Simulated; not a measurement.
The system is Li3ClO.

```
CELL_PARAMETERS angstrom
3.90834 0.00000 0.00000
0.00000 3.90834 0.00000
0.00000 0.00000 3.90834
ATOMIC_POSITIONS crystal
Cl 0.00000 0.00000 0.00000
O 0.50000 0.50000 0.50000
Li 0.50000 0.50000 0.00000
Li 0.50000 0.00000 0.50000
Li 0.00000 0.50000 0.50000
```

The cell comes from a database or a generator and needn't be the stable form of this composition.

Base run:

```yaml
Program: an electronic-structure code
Functional: PBEsol
Potentials_or_basis: built-in PAW
Cutoff: 420 eV
Density_cutoff: 1680 eV
k_mesh: 6 × 6 × 6
Occupations: fixed
Spin: no spin polarisation
```

Its results: band gap on the k mesh 4.60 eV, indirect (least direct gap 4.71 eV); pressure -2.7 GPa.

**Question.** After a change of settings the same cell gave: band gap on the k mesh 4.57 eV, indirect (least direct gap 4.61 eV); pressure -5.5 GPa. Which change was it?
A. functional from PBEsol to LDA; level from pbesol to lda
B. k mesh from 6 × 6 × 6 to 7 × 7 × 7; occupations from fixed to fermi-dirac, width 0.05 eV; potential files from those of the base run to others of the same set
C. functional from PBEsol to r2SCAN; cutoff from 420 eV to 500 eV; density cutoff from 1680 eV to 2000 eV; level from pbesol to r2scan

**Answer.** A.

Caveats: the PAW data sets come from PBE, with cores solved anew for the run's functional, which leaves a small shift of forces and pressure.

Not every run made on this cell is shown here.

Time and hardware: 6 timed runs behind this (inputs of 5 atoms) needed 0.71 to 51 s of wall time each (median 2.3 s), on 1 to 2 threads of AMD EPYC 7R13 (Zen 3) or Intel Xeon at 2.3 GHz, plus one NVIDIA H100 GPU for 2 of the runs. Among them: LDA band structure, 0.71 s on 2 threads; PBEsol band structure (2 runs), 0.81 to 3 s each on 1 to 2 threads. This isn't a like-for-like benchmark. The hosts were shared with other jobs. The program was a development build.
